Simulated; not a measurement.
**Strain and the gap of CsLuS2 (R-3m)**

A 4-atom cell of CsLuS2 (R-3m) from a materials database, relaxed with r2SCAN. The symmetry is R-3m (No. 166, trigonal); a = 3.999 Å, c = 24.101 Å in the conventional setting, 27.81 Å³ an atom. Cs has 6 S at 3.46 Å; Lu has 6 S at 2.72 Å; S has 3 Lu at 2.72 Å and 3 Cs at 3.46 Å.

The axes x, y and z are those of this cell:
```
CELL_PARAMETERS angstrom
1.99934 1.15432 8.03355
-1.99934 1.15432 8.03355
0.00000 -2.30864 8.03355
ATOMIC_POSITIONS crystal
Cs 0.00000 0.00000 0.00000
Lu 0.50000 0.50000 0.50000
S 0.77378 0.77378 0.77378
S 0.22622 0.22622 0.22622
```

Unstrained: The PBE gap is indirect, 2.058 eV (Γ to F), below the direct gap of 2.755 eV at F. The r2SCAN gap is indirect, 2.429 eV (Γ to F), below the direct gap of 3.142 eV at F. With HSE06 the valence top lies at Γ and the conduction bottom at F, 3.012 eV higher; the smallest vertical gap, at F, is 3.780 eV. Meshes: PBE 8×8×8, r2SCAN 8×8×8, HSE06 6×6×6. Strains are changes of length per length, and xy shears are angles. After each strain the atoms were relaxed again with r2SCAN in this cell and within any symmetry left, so distortions that break it or need a larger cell weren't tested; points keep the names that they have in the unstrained zone. Calculated for a static, non-magnetic cell.

Changes of the least gap in eV (an overlap counts as a negative gap):
```csv
strain,volume change (%),space group,PBE,r2SCAN,HSE06,"energy rise, r2SCAN (meV/atom)"
uniaxial -2.47 % along x,-2.5,C2/m,-0.168,-0.174,–,5.0
"xy shear, engineering strain (angle) -1.33 %",0.0,P-1,-0.041,-0.045,–,0.5
"biaxial +0.32 % in x and y, z held",+0.6,R-3m,+0.024,+0.024,+0.025,0.2
isotropic -5.69 % on every length,-16.1,R-3m,-0.506,-0.510,-0.515,146.8
```

Uniaxial -2.47 % along x, other directions held. r2SCAN: the gap goes from 2.429 to 2.255 eV (-0.174 eV); with r2SCAN the top three valence levels at Γ, grouped 2+1 from the top over 116 meV, become 1+1+1 over 223 meV. Stress change with r2SCAN, compression positive: xx +2.40, yy +0.60, zz +0.66, yz +0.29 GPa.

Xy shear, engineering strain (angle) -1.33 %. r2SCAN: the gap goes from 2.429 to 2.384 eV (-0.045 eV); the F points, equivalent before, split by 33 meV, and the conduction bottom lies at those like (0, 1/2, 1/2); with r2SCAN the top three valence levels at Γ, grouped 2+1 from the top over 116 meV, become 1+1+1 over 144 meV. Stress change with r2SCAN, compression positive: xx 0.00, yy +0.01, zz 0.00, xy +0.44, xz +0.13 GPa.

Biaxial +0.32 % in x and y, z held. HSE06: the gap goes from 3.012 to 3.036 eV (+0.025 eV); with r2SCAN the top three valence levels at Γ, grouped 2+1 from the top over 116 meV, become 2+1 over 103 meV. Stress change with r2SCAN, compression positive: xx -0.36, yy -0.36, zz -0.16 GPa.

Isotropic -5.69 % on every length. HSE06: the gap goes from 3.012 to 2.497 eV (-0.515 eV); with r2SCAN the top three valence levels at Γ, grouped 2+1 from the top over 116 meV, become 2+1 over 30 meV. Stress change with r2SCAN, compression positive: xx +11.62, yy +11.62, zz +13.58 GPa. For HSE06, dE_g/d ln V = 2.9 eV over this step.

Spin-orbit coupling is left out.

The splittings at Γ are without spin-orbit coupling, which regroups them where it is of like size.

Wall time of the runs with 4 atoms in the input: PBE single point (5 runs), 4.2 to 29 s each; r2SCAN single point (5 runs), 9.8 to 53 s each; HSE06 single point (3 runs), 4.2 to 4.9 min each. They ran on 4 threads of Arm Neoverse V1. Launch command: `dft run input.yaml --threads 4 --pin off --max-ram 4608MiB --backend cpu --events-out ev --progress --plain --runs-dir out`. Each time covers all that its run computed. The hosts were shared, so the times are rough. The program was a development build.
